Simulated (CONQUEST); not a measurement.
# ZrS (P1) in CONQUEST: convergence with scf tolerance

Aim: find how far scf tolerance must go before the results for ZrS settle, at PBE. This setting moves, with any that are tied to it; all else stays.

Everything below comes from runs of CONQUEST 1.3. Logs are shortened: lines on timing, memory, paths and dates and some standing lists are left out, and cuts for length are marked.

## (1) The cell of the first run

The typed cell holds 4 atoms: a = 3.712 Å, b = 3.712 Å, c = 5.250 Å, α = 90.00°, β = 90.00°, γ = 90.00°.

The cell isn't the ideal one: atoms moved at random.

## (2) With scf tolerance 0.01

Conquest_input

```
IO.Title ZrS
IO.Coordinates coords.dat
IO.FractionalAtomicCoords T
IO.Iprint 2
IO.Iprint_init 1
General.NumberOfSpecies 2
General.PseudopotentialType hamann
AtomMove.TypeOfRun static
AtomMove.FullStress T
Grid.GridCutoff 120
DM.SolutionMethod diagon
Diag.MPMesh T
Diag.GammaCentred T
Diag.MPMeshX 5
Diag.MPMeshY 5
Diag.MPMeshZ 4
Diag.kT 0.00183747
minE.SCTolerance 0.01
SC.MaxIters 100
IO.AtomChargeOutput T
%block ChemicalSpeciesLabel
1 91.220 Zr
2 32.070 S
%endblock
```

coords.dat

```
    7.0152503254     0.0000000000     0.0000000000
    0.0000000000     7.0152503254     0.0000000000
    0.0000000000     0.0000000000     9.9210621543
4
  0.4771615000   0.5196245000   0.4840165000 1 T T T
  0.9771615000   0.0196245000   0.9840165000 1 T T T
  0.0118325000   0.0034265000   0.5096595000 2 T T T
  0.5118325000   0.5034265000   0.0096595000 2 T T T
```

Potentials or basis: PseudoDojo NC PBE, DZP, grid cutoff 120 Ha.

The run is started by

```
$ OMP_NUM_THREADS=1 Conquest
```

Run time: 31 s. Hardware: 1 thread of AMD EPYC 7B13 (Zen 3), shared host; peak memory 0.83 GiB.

Results:

- Free energy: -3360.2487 eV
- Band gap on the k mesh: none (metal or under the smearing width)
- Mulliken charges: Zr +1.22; S -1.22 e

## (3) With scf tolerance 0.001

Edit Conquest_input of step 2 so:

```diff
@@ -17,3 +17,3 @@
 Diag.kT 0.00183747
-minE.SCTolerance 0.01
+minE.SCTolerance 0.001
 SC.MaxIters 100
```

coords.dat is that of step 2.

Potentials or basis: PseudoDojo NC PBE, DZP, grid cutoff 120 Ha.

The run is started by

```
$ OMP_NUM_THREADS=1 Conquest
```

Run time: 36 s. Hardware: 1 thread of AMD EPYC 7B13 (Zen 3), shared host; peak memory 0.82 GiB.

What came out:

- Free energy: -3359.9748 eV
- Band gap on the k mesh: none (metal or under the smearing width)
- Mulliken charges: Zr +0.92; S -0.92 e

## (4) With scf tolerance 0.0001

Edit Conquest_input of step 3 so:

```diff
@@ -17,3 +17,3 @@
 Diag.kT 0.00183747
-minE.SCTolerance 0.001
+minE.SCTolerance 0.0001
 SC.MaxIters 100
```

coords.dat is that of step 3.

The run is started by

```
$ OMP_NUM_THREADS=1 Conquest
```

It took 46 s on 1 thread of AMD EPYC 7B13 (Zen 3), shared host; peak memory 0.83 GiB.

The run converged. Its results:

- Free energy: -3359.9421 eV
- Pressure: 2.2 GPa
- Band gap on the k mesh: none (metal or under the smearing width)
- Mulliken charges: Zr +1.01; S -1.01 e

## (5) With scf tolerance 1e-05

Edit Conquest_input of step 4 so:

```diff
@@ -17,3 +17,3 @@
 Diag.kT 0.00183747
-minE.SCTolerance 0.0001
+minE.SCTolerance 1e-05
 SC.MaxIters 100
```

coords.dat is that of step 4.

The run is started by

```
$ OMP_NUM_THREADS=1 Conquest
```

It took 49 s on 1 thread of AMD EPYC 7B13 (Zen 3), shared host; peak memory 0.82 GiB.

The run converged. Its results:

| Property | Result |
| --- | --- |
| Free energy | -3359.9421 eV |
| Pressure | 1.7 GPa |
| Band gap on the k mesh | none (metal or under the smearing width) |
| Mulliken charges | Zr +1.01; S -1.01 e |

## (6) With scf tolerance 1e-06

Edit Conquest_input of step 5 so:

```diff
@@ -17,3 +17,3 @@
 Diag.kT 0.00183747
-minE.SCTolerance 1e-05
+minE.SCTolerance 1e-06
 SC.MaxIters 100
```

coords.dat is that of step 5.

Potentials or basis: PseudoDojo NC PBE, DZP, grid cutoff 120 Ha.

The run is started by

```
$ OMP_NUM_THREADS=1 Conquest
```

Wall time 59 s (1 thread of AMD EPYC 7B13 (Zen 3), shared host); peak memory 0.83 GiB.

It converged, with:

```
Free energy            : -3359.9421 eV
Pressure               : 1.6 GPa
Largest force          : 1.167 eV/Å
Band gap on the k mesh : none (metal or under the smearing width)
Mulliken charges       : Zr +1.01; S -1.01 e
```

## (7) With scf tolerance 1e-07

Edit Conquest_input of step 6 so:

```diff
@@ -17,3 +17,3 @@
 Diag.kT 0.00183747
-minE.SCTolerance 1e-06
+minE.SCTolerance 1e-07
 SC.MaxIters 100
```

coords.dat is that of step 6.

The run is started by

```
$ OMP_NUM_THREADS=1 Conquest
```

It took 63 s on 1 thread of AMD EPYC 7B13 (Zen 3), shared host; peak memory 0.83 GiB.

Results (log left out):

```
Free energy            : -3359.9421 eV
Pressure               : 1.6 GPa
Largest force          : 1.166 eV/Å
Band gap on the k mesh : none (metal or under the smearing width)
Mulliken charges       : Zr +1.01; S -1.01 e
```

## (8) With scf tolerance 1e-08

Edit Conquest_input of step 7 so:

```diff
@@ -17,3 +17,3 @@
 Diag.kT 0.00183747
-minE.SCTolerance 1e-07
+minE.SCTolerance 1e-08
 SC.MaxIters 100
```

coords.dat is that of step 7.

The run is started by

```
$ OMP_NUM_THREADS=1 Conquest
```

Wall time 69 s (1 thread of AMD EPYC 7B13 (Zen 3), shared host); peak memory 0.82 GiB.

It converged, with:

```
Free energy            : -3359.9421 eV
Pressure               : 1.6 GPa
Largest force          : 1.166 eV/Å
Band gap on the k mesh : none (metal or under the smearing width)
Mulliken charges       : Zr +1.01; S -1.01 e
```

## (9) With scf tolerance 1e-09

Edit Conquest_input of step 8 so:

```diff
@@ -17,3 +17,3 @@
 Diag.kT 0.00183747
-minE.SCTolerance 1e-08
+minE.SCTolerance 1e-09
 SC.MaxIters 100
```

coords.dat is that of step 8.

Potentials or basis: PseudoDojo NC PBE, DZP, grid cutoff 120 Ha.

The run is started by

```
$ OMP_NUM_THREADS=1 Conquest
```

What it wrote:

```text
Simulation cell dimensions:     7.0153 a0 x     7.0153 a0 x     9.9211 a0

      Atomic coordinates (a0)
         Atom         X         Y         Z  Species
            1    3.3474    3.6453    4.8020        1
            2    6.8550    0.1377    9.7625        1
            3    0.0830    0.0240    5.0564        2
            4    3.5906    3.5317    0.0958        2

         Monkhorst-Pack mesh:   5 x   5 x   4 gamma-centred
        This calculation includes non-local pseudopotentials,
         with a maximum core radius of      8.21534024

    Job title: ZrS
    Job to be run: static calculation

[... 5 lines left out ...]
      Using Fermi-Dirac smearing

    Integration grid size:     36 x   36 x   60

    Integration grid spacing:  0.195 a0 x 0.195 a0 x 0.165 a0

    Number of species:  2
    --------------------------------------------------------
    |   #  mass (au)  Charge (e)  SF Rad (a0)  NSF  Label  |
    --------------------------------------------------------
    |   1     91.220      12.000        8.574   19  Zr     |
    |   2     32.070       6.000        6.431   13  S      |
    --------------------------------------------------------
          SCF tolerance:                 0.00000000
          SCF iterations:               100

    The functional used will be GGA PBE96

           radial cut-off to be used is taken to be max PAO cut-off radius for this species:    8.215340

           greatest ang. mom. for making density from PAOs:  2

           radial cut-off to be used is taken to be max PAO cut-off radius for this species:    6.083497

           greatest ang. mom. for making density from PAOs:  2
    Minimum blocs/proc is     1215. Maximum blocs/proc is     1215
    set_atom_dens: In set_atomic_density, electrons :      36.000000000000
 matrix_size & matrix_size_padH =           64          64

    Screened ion int: energy:     -89.317387514688 Ha

    new_SC_potl: Starting.  Tolerance:  0.10000E-08

    PulayMixSC: Starting Pulay mixing, A_up =  0.500 A_dn =  0.500
    PulayMixSC: Spin non-polarised calculation.
          Harris-Foulkes Energy            :      -123.486277446067135 Ha
          GroundState Energy (E-(1/2)TS)   :      -123.486569299053443 Ha
          Free Energy (E-TS)               :      -123.486861152039765 Ha
          DFT Total Energy                 :      -123.457477322178306 Ha
          Total number of electrons        :        35.999999999999901
    PulayMixSC: Pulay iteration     1 residual:              0.19164E-02
          Harris-Foulkes Energy            :      -123.476267309678249 Ha
          GroundState Energy (E-(1/2)TS)   :      -123.476531664619699 Ha
          Free Energy (E-TS)               :      -123.476796019561135 Ha
          DFT Total Energy                 :      -123.472889766716435 Ha
          Total number of electrons        :        36.000017052074341
    PulayMixSC: Pulay iteration     2 residual:              0.84246E-03
          Harris-Foulkes Energy            :      -123.475054360521924 Ha
          GroundState Energy (E-(1/2)TS)   :      -123.475324654571807 Ha
          Free Energy (E-TS)               :      -123.475594948621676 Ha
          DFT Total Energy                 :      -123.475018233799261 Ha
          Total number of electrons        :        36.000024798525097
    PulayMixSC: Pulay iteration     3 residual:              0.32894E-03
          Harris-Foulkes Energy            :      -123.475056603208515 Ha
          GroundState Energy (E-(1/2)TS)   :      -123.475325975307555 Ha
          Free Energy (E-TS)               :      -123.475595347406596 Ha
          DFT Total Energy                 :      -123.475052817035930 Ha
          Total number of electrons        :        36.000035782941076
    PulayMixSC: Pulay iteration     4 residual:              0.49443E-04
          Harris-Foulkes Energy            :      -123.475054613975018 Ha
          GroundState Energy (E-(1/2)TS)   :      -123.475324362531950 Ha
          Free Energy (E-TS)               :      -123.475594111088881 Ha
          DFT Total Energy                 :      -123.475054470701792 Ha
          Total number of electrons        :        36.000036387019698
    PulayMixSC: Pulay iteration     5 residual:              0.80733E-05
          Harris-Foulkes Energy            :      -123.475054654841685 Ha
          GroundState Energy (E-(1/2)TS)   :      -123.475324423804366 Ha
          Free Energy (E-TS)               :      -123.475594192767048 Ha
          DFT Total Energy                 :      -123.475054652411430 Ha
          Total number of electrons        :        36.000035956691839
    PulayMixSC: Pulay iteration     6 residual:              0.15563E-05
          Harris-Foulkes Energy            :      -123.475054555194035 Ha
          GroundState Energy (E-(1/2)TS)   :      -123.475324320658586 Ha
          Free Energy (E-TS)               :      -123.475594086123138 Ha
          DFT Total Energy                 :      -123.475054555202448 Ha
          Total number of electrons        :        36.000036490771983
    PulayMixSC: Pulay iteration     7 residual:              0.15543E-06
          Harris-Foulkes Energy            :      -123.475054542730504 Ha
          GroundState Energy (E-(1/2)TS)   :      -123.475324308240133 Ha
          Free Energy (E-TS)               :      -123.475594073749761 Ha
          DFT Total Energy                 :      -123.475054542732721 Ha
          Total number of electrons        :        36.000036253590984
    PulayMixSC: Pulay iteration     8 residual:              0.36193E-07
          Harris-Foulkes Energy            :      -123.475054719083943 Ha
          GroundState Energy (E-(1/2)TS)   :      -123.475324484641021 Ha
          Free Energy (E-TS)               :      -123.475594250198085 Ha
          DFT Total Energy                 :      -123.475054719086188 Ha
          Total number of electrons        :        36.000036035234785
    PulayMixSC: Pulay iteration     9 residual:              0.99681E-08
          Harris-Foulkes Energy            :      -123.475054710997142 Ha
          GroundState Energy (E-(1/2)TS)   :      -123.475324476614901 Ha
          Free Energy (E-TS)               :      -123.475594242232646 Ha
          DFT Total Energy                 :      -123.475054710996645 Ha
          Total number of electrons        :        36.000036645824274
    PulayMixSC: Pulay iteration    10 residual:              0.28774E-08
          Harris-Foulkes Energy            :      -123.475054716736580 Ha
          GroundState Energy (E-(1/2)TS)   :      -123.475324482335552 Ha
          Free Energy (E-TS)               :      -123.475594247934524 Ha
          DFT Total Energy                 :      -123.475054716737262 Ha
          Total number of electrons        :        36.000036857718960
    PulayMixSC: Pulay iteration    11 residual:              0.60769E-09
    PulayMixSC: Reached SCF tolerance of  0.60769E-09 after     11 iterations
      | Number of electrons      =        36.000037
      |* band energy as 2Tr[K.H] =       -30.831956067025793 Ha
      |  screened ion-ion energy =       -89.317387514687724 Ha
      |  Ha correction           =         0.321461991809339 Ha
      |  XC correction           =        -3.647173127654857 Ha
      | GS Energy as E-(1/2)TS   =      -123.475324482335552 Ha
      | Free Energy as E-TS      =      -123.475594247934524 Ha
      |* Harris-Foulkes energy   =      -123.475054716736580 Ha
      |* DFT total energy        =      -123.475054716737262 Ha
      |  estimated accuracy      =         0.000000000000682 Ha

    force: Forces on atoms (Ha/a0)
    force:  Atom   X              Y              Z
    force:     1   0.0167608647  -0.0076066089   0.0132402513
    force:     2   0.0167608648  -0.0076066089   0.0132402514
    force:     3  -0.0164013581   0.0070601277  -0.0131516045
    force:     4  -0.0164013582   0.0070601277  -0.0131516045

    force: Maximum force :        0.01676086(Ha/a0) on atom         2 in x direction
    force: Force Residual:        0.02242661 Ha/a0
    force: Total stress:         -1.69184312     2.03330893     0.51784427 GPa
                             2.03330893    -1.93015137    -0.25204797
                             0.51784427    -0.25204797    -1.07052421
    force: Average pressure:      1.56417290 GPa

    force: Finished force
    get_E_and_F: Change in energy during last step of electronic optimisation: -0.57394E-08

    BIBLIOGRAPHY: Please consider citing the following references in the conquest.bib file

    CONQUEST:         Bowler2002pt, Miyazaki2004, Nakata2020
    Basis:            Bowler2019
    DM:               Bowler:2006xr
    Pseudopotentials: Hamann2013, Bowler2019
    XC functional:    Perdew1996
```

It took 77 s on 1 thread of AMD EPYC 7B13 (Zen 3), shared host; peak memory 0.83 GiB.

Results:

```
Free energy            : -3359.9421 eV
Pressure               : 1.6 GPa
Largest force          : 1.166 eV/Å
Band gap on the k mesh : none (metal or under the smearing width)
Mulliken charges       : Zr +1.01; S -1.01 e
```

## (10) Summary

```tsv
scf tolerance	energy less the tightest run, at zero smearing (meV/atom)	SCF cycles	CPU time (s)	peak memory (GiB)
0.01	-76.50	1	31	0.83
0.001	-8.21	2	36	0.82
0.0001	-0.01	4	46	0.83
1e-05	0.00	5	49	0.82
1e-06	0.00	7	59	0.83
1e-07	0.00	8	63	0.83
1e-08	0.00	9	69	0.82
1e-09	0.00	11	77	0.83
```

Against the tightest run, the energy stays within 1 meV/atom from 0.0001 on. The tightest run that finished is the yardstick and may itself not be fully converged.

Caveats: the basis of atomic orbitals isn't converged, which shifts pressures, moduli and gaps.
